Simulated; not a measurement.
# GaP (P6_3mc): settings compared

Aim: see how the results for GaP move with the level of theory and the settings. Levels: BLYP+D3(BJ), BLYP+D4, PBE. Tasks: relaxation of cell and atoms, single point.

Everything below comes from runs of the program. Logs are shortened: lines on timing, memory, paths and dates and some standing lists are left out, and cuts for length are marked.

## (1) The structure

The structure is hexagonal, space group P6_3mc (No. 186). Conventional cell: a = 3.842 Å, b = 3.842 Å, c = 6.333 Å, α = 90.00°, β = 90.00°, γ = 120.00°. Ga (site symmetry 3m) is surrounded by 4 P at 2.36 to 2.37 Å. P (site symmetry 3m) is surrounded by 4 Ga at 2.36 to 2.37 Å.

Measurements of this composition are mostly on another form, of space group No. 216.

## (2) Relaxation of cell and atoms, BLYP+D3(BJ)

input.yaml reads:

```yaml
crystal:
  lattice:
    - [3.8417188846, 0.0, 0.0]
    - [-1.9208594423, 3.3270261483, 0.0]
    - [0.0, 0.0, 6.33293273]
  atoms:
    - { symbol: Ga, position: [0.3333333333, 0.6666666667, 5.449e-05] }
    - { symbol: Ga, position: [0.6666666667, 0.3333333333, 0.50005449] }
    - { symbol: P, position: [0.3333333333, 0.6666666667, 0.37394551] }
    - { symbol: P, position: [0.6666666667, 0.3333333333, 0.87394551] }
hamiltonian:
  xc: blyp
  pseudopotentials: { kind: paw }
  dispersion: d3bj
kpoints:
  mp_grid: { grid: [8, 8, 4] }
scf:
  occupations: { method: fermi_dirac, width: 0.05 }
output:
  forces: true
  stress: true
  eigenvalues: true
relax:
  f_tol: 0.01
  max_steps: 40
  cell: { stress_tol: 0.05 }
```

Potentials or basis: built-in PAW.

The run is started by

```console
> dft run input.yaml --threads 2 --pin off --max-ram 5632MiB --backend cpu --events-out ev --progress --plain --runs-dir out
```

The log of the run:

```text
Warning: RAYON_NUM_THREADS=2 ignored (pool sized by the plan → 2); use --threads N
Engine: dft, x86_64-unknown-linux-gnu
Pseudopotentials: kind: paw
Pseudopotential: Ga, paw, valence charge 13, recommended cutoff 420 eV (normal), Ga.paw
Pseudopotential: P, paw, valence charge 5, recommended cutoff 420 eV (normal), P.paw
Functional definition: BLYP
  parameter beta = 0.0042
  parameter a = 0.04918
  parameter b = 0.132
  parameter c = 0.2533
  parameter d = 0.349
  exchange = b88_x(beta = beta)
  correlation = lyp_c(a = a, b = b, c = c, d = d)
Crystal: 4 atoms, lattice volume = 80.944 Å³
Basis set: ecut = 420 eV, 1581 PW (Γ), exchange–correlation on 54×54×90 points (8 copies of the dense FFT grid, shifted against one another)
Bands: 22, of which v1, the nominal top of the filled ones, is band 18 counted from 1 (17 counted from 0)
Symmetry: 12 space group operations
Space group: P63mc (ITA 186), of the structure as read, at distance tolerance 4.3e-5 Å
k-points: 30 of 256 (time reversal used)
Non-local potential: Ga, projectors of the file, l = 0: 2, l = 1: 2, l = 2: 3, l = 3: 1
Non-local potential: P, projectors of the file, l = 0: 2, l = 1: 2, l = 2: 2
PAW form: soft (Blöchl's): semilocal exchange-correlation on the pseudo side does not see the compensation charge
PAW frozen core: Ga, regenerated for the run's functional, and the local potential with it (the file was generated under x = pbe(κ = 0.804, μ = 0.2195149727645171), c = pbe(β = 0.06672455060314922))
PAW frozen core: P, regenerated for the run's functional, and the local potential with it (the file was generated under x = pbe(κ = 0.804, μ = 0.2195149727645171), c = pbe(β = 0.06672455060314922))
PAW one-centre angular grid: Ga, 590 points (default); XC on 64 Gauss nodes
PAW one-centre angular grid: P, 110 points (default); XC on 64 Gauss nodes
Initial density: superposition of atomic densities (neutral atoms: chi_scale 0, normalization atom), corrected by the library's trained network
Initial wavefunctions: pseudopotential atomic-orbital guess
Functional: x = b88, c = lyp
SCF iter   1: F=—  HF=-9109.656679 eV  |F-HF|=—  |Δ(HF+E_count)|=         —  Δρ=5.64e-3  dr2=3.16e-2  ethr=1.77e-3  ⟨swp⟩=6.1  Hψ=3307  notcnv=0
preconditioner: auto → Resta (q_TF=auto, 2.384 Å⁻¹)  ε∞=4.1  [insulator: Δε(μ)=1.424 eV  Ē_g=14.061 eV  σ=0.050 eV  W_gap=1.00  n_scr=22 (ndim 8)  ℏωp=24.8 eV  f_vac=0.022  D(μ)=0.00/eV (n_scr^D=0)  ε∞_Penn≈4.1]
SCF iter   2: F=—  HF=-9109.643763 eV  |F-HF|=—  |Δ(HF+E_count)|=   1.29e-2  Δρ=3.15e-3  dr2=8.67e-3  ethr=8.79e-5  ⟨swp⟩=2.0  Hψ=1080  notcnv=0
SCF iter   3: F=—  HF=-9109.640725 eV  |F-HF|=—  |Δ(HF+E_count)|=   3.04e-3  Δρ=8.36e-4  dr2=6.15e-4  ethr=2.41e-5  ⟨swp⟩=3.0  Hψ=1232  notcnv=0
SCF iter   4: F=—  HF=-9109.640350 eV  |F-HF|=—  |Δ(HF+E_count)|=   3.75e-4  Δρ=2.91e-4  dr2=6.57e-5  ethr=1.71e-6  ⟨swp⟩=2.0  Hψ=1200  notcnv=0
SCF iter   5: F=—  HF=-9109.640311 eV  |F-HF|=—  |Δ(HF+E_count)|=   3.95e-5  Δρ=1.01e-4  dr2=8.46e-6  ethr=1.82e-7  ⟨swp⟩=2.0  Hψ=1200  notcnv=0
SCF iter   6: F=—  HF=-9109.640316 eV  |F-HF|=—  |Δ(HF+E_count)|=   5.41e-6  Δρ=2.37e-5  dr2=3.94e-7  ethr=2.35e-8  ⟨swp⟩=3.0  Hψ=1213  notcnv=0
SCF iter   7: F=-9109.640316 eV  HF=-9109.640316 eV  |F-HF|=2.83e-9  |Δ(HF+E_count)|=   2.67e-7  Δρ=3.85e-6  dr2=1.18e-8  ethr=2.78e-10  ⟨swp⟩=7.2  Hψ=3321  notcnv=0
SCF 1 converged in 7 iterations: F = -9109.640316 eV  dr2 = 1.18e-8
relax step   1: F+E_penalty+E_count = -9109.64031619 eV  Δ(F+E_penalty+E_count) = +0.000e0 eV  max|allowed force component| = 2.210e-2 eV/Å  Δτ_max = 0.0000 Å  P = +0.057 GPa  Ω = 80.944 Å³  (7 SCF iters, dr2 threshold 1.00e-7 eV, accepted)
Crystal: 4 atoms, lattice volume = 80.979 Å³
Initial density: handed on by an earlier stage of this run
Initial wavefunctions: those handed on with the density
iter 1 solved again at ethr=1.00e-7 eV; its pass at ethr=3.10e-3 eV (dr2=3.61e-5 eV) is discarded
SCF iter   1: F=—  HF=-9109.640482 eV  |F-HF|=—  |Δ(HF+E_count)|=         —  Δρ=3.38e-4  dr2=5.50e-5  ethr=1.00e-7  ⟨swp⟩=3.0  Hψ=3922  notcnv=0
preconditioner: auto → Resta (q_TF=auto, 2.383 Å⁻¹)  ε∞=4.1  [insulator: Δε(μ)=1.419 eV  Ē_g=14.020 eV  σ=0.050 eV  W_gap=1.00  n_scr=22 (ndim 8)  ℏωp=24.8 eV  f_vac=0.026  D(μ)=0.00/eV (n_scr^D=0)  ε∞_Penn≈4.1]
SCF iter   2: F=—  HF=-9109.640473 eV  |F-HF|=—  |Δ(HF+E_count)|=   8.75e-6  Δρ=1.84e-4  dr2=1.78e-5  ethr=1.00e-7  ⟨swp⟩=2.0  Hψ=799  notcnv=0
SCF iter   3: F=—  HF=-9109.640470 eV  |F-HF|=—  |Δ(HF+E_count)|=   2.82e-6  Δρ=1.69e-5  dr2=2.42e-7  ethr=4.95e-8  ⟨swp⟩=2.0  Hψ=890  notcnv=0
SCF iter   4: F=—  HF=-9109.640470 eV  |F-HF|=—  |Δ(HF+E_count)|=   2.79e-8  Δρ=1.21e-5  dr2=8.53e-8  ethr=4.06e-10  ⟨swp⟩=7.2  Hψ=3249  notcnv=0
SCF iter   5: F=-9109.640470 eV  HF=-9109.640470 eV  |F-HF|=4.89e-9  |Δ(HF+E_count)|=   6.58e-8  Δρ=3.04e-6  dr2=6.16e-9  ethr=2.37e-10  ⟨swp⟩=4.2  Hψ=2410  notcnv=0
SCF 2 converged in 5 iterations: F = -9109.640470 eV  dr2 = 6.16e-9
relax step   2: F+E_penalty+E_count = -9109.64047020 eV  Δ(F+E_penalty+E_count) = -1.540e-4 eV  max|allowed force component| = 4.283e-3 eV/Å  Δτ_max = 0.0030 Å  P = +0.011 GPa  Ω = 80.979 Å³  energy of the carried Pulay correction = -8.470e-6 eV  (5 SCF iters, dr2 threshold 1.46e-7 eV, accepted)
Crystal: 4 atoms, lattice volume = 80.985 Å³
iter 1 solved again at ethr=1.02e-8 eV; its pass at ethr=3.10e-3 eV (dr2=3.69e-6 eV) is discarded
SCF iter   1: F=—  HF=-9109.640526 eV  |F-HF|=—  |Δ(HF+E_count)|=         —  Δρ=1.10e-4  dr2=6.12e-6  ethr=1.02e-8  ⟨swp⟩=3.0  Hψ=3913  notcnv=0
preconditioner: auto → Resta (q_TF=auto, 2.383 Å⁻¹)  ε∞=4.1  [insulator: Δε(μ)=1.404 eV  Ē_g=14.020 eV  σ=0.050 eV  W_gap=1.00  n_scr=22 (ndim 8)  ℏωp=24.8 eV  f_vac=0.026  D(μ)=0.00/eV (n_scr^D=0)  ε∞_Penn≈4.1]
SCF iter   2: F=—  HF=-9109.640524 eV  |F-HF|=—  |Δ(HF+E_count)|=   2.02e-6  Δρ=5.97e-5  dr2=1.94e-6  ethr=1.02e-8  ⟨swp⟩=2.2  Hψ=805  notcnv=0
SCF iter   3: F=-9109.640523 eV  HF=-9109.640523 eV  |F-HF|=8.99e-10  |Δ(HF+E_count)|=   3.60e-7  Δρ=4.40e-6  dr2=1.83e-8  ethr=1.06e-10  ⟨swp⟩=5.3  Hψ=3368  notcnv=0
SCF 3 converged in 3 iterations: F = -9109.640523 eV  dr2 = 1.83e-8
relax step   3: F+E_penalty+E_count = -9109.64052340 eV  Δ(F+E_penalty+E_count) = -5.320e-5 eV  max|allowed force component| = 2.100e-3 eV/Å  Δτ_max = 0.0009 Å  P = +0.009 GPa  Ω = 80.985 Å³  energy of the carried Pulay correction = -9.960e-6 eV  (3 SCF iters, dr2 threshold 3.80e-8 eV, accepted)
Initial wavefunctions: pseudopotential atomic-orbital guess (no wavefunctions were taken with the density)
iter 1 solved again at ethr=6.60e-7 eV; its pass at ethr=3.10e-3 eV (dr2=2.38e-4 eV) is discarded
SCF iter   1: F=—  HF=-9109.640541 eV  |F-HF|=—  |Δ(HF+E_count)|=         —  Δρ=5.40e-6  dr2=1.95e-8  ethr=6.60e-7  ⟨swp⟩=3.5  Hψ=5062  notcnv=0
eigensolver tolerance schedule: the retry pair's looser diagonalisation over-reported the residual by 12172.82 of it (diagonalisation noise at an unbounded share of the residual, at the tolerance the schedule requests for it); recorded, not acted on — ethr = c·dr2/N_el stays at c = 1.0e-1
preconditioner: auto → Resta (q_TF=auto, 2.383 Å⁻¹)  ε∞=4.1  [insulator: Δε(μ)=1.405 eV  Ē_g=14.020 eV  σ=0.050 eV  W_gap=1.00  n_scr=22 (ndim 8)  ℏωp=24.8 eV  f_vac=0.026  D(μ)=0.00/eV (n_scr^D=0)  ε∞_Penn≈4.1]
SCF iter   2: F=—  HF=-9109.640540 eV  |F-HF|=—  |Δ(HF+E_count)|=   4.96e-7  Δρ=3.62e-6  dr2=9.49e-9  ethr=5.43e-11  ⟨swp⟩=3.3  Hψ=1641  notcnv=0
SCF iter   3: F=—  HF=-9109.640540 eV  |F-HF|=—  |Δ(HF+E_count)|=   2.98e-9  Δρ=1.61e-6  dr2=2.27e-9  ethr=2.63e-11  ⟨swp⟩=2.0  Hψ=1159  notcnv=0
SCF iter   4: F=—  HF=-9109.640540 eV  |F-HF|=—  |Δ(HF+E_count)|=  2.09e-10  Δρ=7.08e-7  dr2=3.30e-10  ethr=6.31e-12  ⟨swp⟩=2.2  Hψ=1161  notcnv=0
SCF iter   5: F=—  HF=-9109.640540 eV  |F-HF|=—  |Δ(HF+E_count)|=  6.55e-11  Δρ=3.12e-7  dr2=4.76e-11  ethr=1.00e-12  ⟨swp⟩=2.0  Hψ=1200  notcnv=0
SCF iter   6: F=-9109.640540 eV  HF=-9109.640540 eV  |F-HF|=3.64e-12  |Δ(HF+E_count)|=  1.82e-12  Δρ=3.82e-8  dr2=1.38e-12  ethr=1.00e-12  ⟨swp⟩=6.2  Hψ=2950  notcnv=0
SCF 4 converged in 6 iterations: F = -9109.640540 eV  dr2 = 1.38e-12
relax step   4: F+E_penalty+E_count = -9109.64054017 eV  Δ(F+E_penalty+E_count) = -1.677e-5 eV  max|allowed force component| = 2.111e-3 eV/Å  Δτ_max = 0.0000 Å  P = +0.009 GPa  Ω = 80.985 Å³  stress off target by 1.48e-2 GPa  SCF on the basis re-selected at this cell (its energy is not comparable with the rows above)  (6 SCF iters)
basis re-selected at this cell: Δ(F+E_penalty+E_count) = -1.677e-5 eV, ΔP = +0.000 GPa vs the last step (what re-selecting the basis moved, of the pressure what is left beyond the Pulay correction that the steps carried, after the strain that the cell walked since its last selection, with what the two solves' SCF thresholds leave and, on support functions, any second-order correction that the steps lacked; it is no measure of the basis error at this ecutwfc). This SCF's stress stands 1.48e-2 GPa from its target on what of the cell is left free (relax.cell.stress_tol is 5.00e-2 GPa) and its largest allowed force component is 2.11e-3 eV/Å (relax.f_tol is 1.00e-2 eV/Å): within both
SCF converged after 6 iterations
Free energy (F): -9109.640540 eV
Harris-Foulkes:  -9109.640540 eV  (|F-HF|=3.64e-12)
Internal energy: -9109.640540 eV  (E = F + TS)
E sigma→0 (E₀):  -9109.640540 eV
Entropy (-TS):   -0.000000 eV (-0.000 meV/atom)
Fermi energy:    8.304547 eV
--- Per-component energies (eV) ---
  E_band       = -104.277756
  E_kinetic    = 375.314683
  E_local      = -4405.065761  (includes V_loc(G=0)·N_el)
  E_nonlocal   = 911.399805
  E_hartree    = 2041.563366
  E_xc         = -257.809816
  E_vxc        = -231.843389  (∫ρ·V_xc dr)
  E_paw        = -5149.702837  (= ΣΔE_a)
  E_vpaw       = -837.209662  (= ΣTr[D̂ρ^β])
  E_aug_tail   = -0.000218  (compensation charges beyond the density's cutoff)
  E_ewald      = -2622.575743
  E_disp       = -2.829113  (pairwise vdW)
  E_core_change = 0.065094  (= ΣΔE_core)
  E_smearing   = -0.000000  (= −TS)
  E_closure    = -0.000000  (closes the sum)
  Σ components = -9109.640540   (vs F -9109.640540, Δ=0.00e0)
--- Forces (eV/Å), atoms counted from 1 ---
  atom   1  Ga     0.00000000    -0.00000000     0.00211219
  atom   2  Ga    -0.00000000     0.00000000     0.00211219
  atom   3  P     -0.00000000    -0.00000000    -0.00210975
  atom   4  P     -0.00000000     0.00000000    -0.00210975
  max |Σ_I F_I| component: 4.87e-6 eV/Å
--- Stress (GPa, compression-positive) ---
        0.014792       0.000000      -0.000000
       -0.000000       0.014792       0.000000
       -0.000000       0.000000      -0.003584
  P = ⅓ Tr σ = 0.0087 GPa (0.087 kbar)
--- Band table (eV; the first three rows and the last of 30) ---
  k-point 0: bands = ["-7.2483", "-7.1702", "-7.1652", "-7.1652", "-7.1509", "-7.1509", "-7.0804", "-7.0804", "-7.0611", "-7.0611", "-4.9983", "-2.9908", "0.8649", "6.3704", "6.3704", "7.3800", "7.5875", "7.5875", "8.9922", "9.2861", "11.2848", "11.2848"]
  k-point 1: bands = ["-7.2375", "-7.1825", "-7.1635", "-7.1635", "-7.1534", "-7.1534", "-7.0771", "-7.0771", "-7.0635", "-7.0635", "-4.8013", "-3.4632", "1.7036", "5.7491", "6.5144", "6.5144", "7.3619", "7.3619", "9.1890", "10.2149", "11.5035", "11.5035"]
  k-point 2: bands = ["-7.2106", "-7.2106", "-7.1589", "-7.1589", "-7.1589", "-7.1589", "-7.0699", "-7.0699", "-7.0699", "-7.0699", "-4.2419", "-4.2419", "3.5487", "3.5487", "6.8999", "6.8999", "6.8999", "6.8999", "9.7406", "9.7406", "12.0658", "12.0658"]
  k-point 29: bands = ["-7.2612", "-7.2612", "-7.1315", "-7.1315", "-7.1279", "-7.1279", "-7.0774", "-7.0774", "-7.0686", "-7.0686", "-2.3116", "-2.3116", "0.9169", "0.9169", "3.8935", "3.8935", "5.8034", "5.8034", "10.0716", "10.0716", "12.5723", "12.5723"]
--- Relaxed structure (3 steps of the walk, 3 accepted, 1 SCFs on fresh bases) ---
  F+E_penalty+E_count = -9109.64054017 eV   max|allowed force component| = 2.111e-3 eV/Å   (the final SCF, on the basis selected at the relaxed cell)
  cell:  # Å, volume = 80.9848 Å³
    - [3.8391338244786737, 0.0, 0.0]
    - [-1.9195669122393368, 3.3247874205266394, 0.0]
    - [0.0, 4.6992860991722907e-35, 6.344631189874271]
  atoms:
    - { symbol: Ga, position: [0.3333333333333333, 0.6666666666666666, 0.00037957835814422976] }
    - { symbol: Ga, position: [0.6666666666666666, 0.3333333333333333, 0.5003795783581442] }
    - { symbol: P, position: [0.3333333333333333, 0.6666666666666666, 0.3736204216418557] }
    - { symbol: P, position: [0.6666666666666666, 0.3333333333333333, 0.8736204216418557] }
```

Wall time 13 s (2 threads of Intel Xeon at 2.70GHz, shared host); peak memory 0.39 GiB.

Results:

* Free energy: -9109.6405 eV
* Relaxed volume: 20.25 Å³/atom
* Relaxed cell: a = 3.839 Å, b = 3.839 Å, c = 6.345 Å, α = 90.00°, β = 90.00°, γ = 120.00°
* Space group after relaxing (to 0.05 Å): P6_3mc (No. 186)
* Energy gained by relaxing: 0.1 meV/atom
* Ionic steps: 4
* Pressure after relaxing: 0.0 GPa
* Band gap on the k mesh: 1.40 eV, direct

Forces in eV/Å, atoms in the order of the input:
```
Ga   0.000  0.000  0.002
Ga   0.000  0.000  0.002
P    0.000  0.000 -0.002
P    0.000  0.000 -0.002
```

Step by step:
```tsv
step	energy change (eV)	largest force (eV/Å)	volume (Å³)
1	0.0000	0.0221	80.94
2	-0.0002	0.0043	80.98
3	-0.0002	0.0021	80.98
4	-0.0002	0.0021	80.98
```

Final structure:
```yaml
crystal:
  lattice:
    - [3.83913, 0.00000, 0.00000]
    - [-1.91957, 3.32479, 0.00000]
    - [0.00000, 0.00000, 6.34463]
  atoms:
    - { symbol: Ga, position: [0.33333, 0.66667, 0.00038] }
    - { symbol: Ga, position: [0.66667, 0.33333, 0.50038] }
    - { symbol: P, position: [0.33333, 0.66667, 0.37362] }
    - { symbol: P, position: [0.66667, 0.33333, 0.87362] }
```

Levels at points of the mesh, in eV from the valence-band top:
| k point | band 15 | band 16 | band 17 | band 18 | band 19 | band 20 | band 21 | band 22 |
| --- | --- | --- | --- | --- | --- | --- | --- | --- |
| (0.00, 0.00, 0.00) | -1.22 | -0.21 | 0.00 | 0.00 | 1.40 | 1.70 | 3.70 | 3.70 |
| (0.00, 0.00, -0.50) | -0.69 | -0.69 | -0.69 | -0.69 | 2.15 | 2.15 | 4.48 | 4.48 |
| (0.00, -0.50, 0.00) | -4.13 | -2.70 | -2.41 | -1.20 | 1.65 | 2.86 | 3.89 | 4.70 |
| (0.00, -0.50, -0.50) | -2.17 | -2.17 | -2.07 | -2.07 | 1.73 | 1.73 | 3.18 | 3.18 |

Caveat: the plane-wave basis is chosen anew once the cell has moved, so the energies of steps on either side of that aren't comparable; the PAW data sets come from PBE, with cores solved anew for the run's functional, which leaves a small shift of forces and pressure. BLYP gaps usually lie below the measured ones, often by a third to a half.

(Continued in part 2 of 2.)
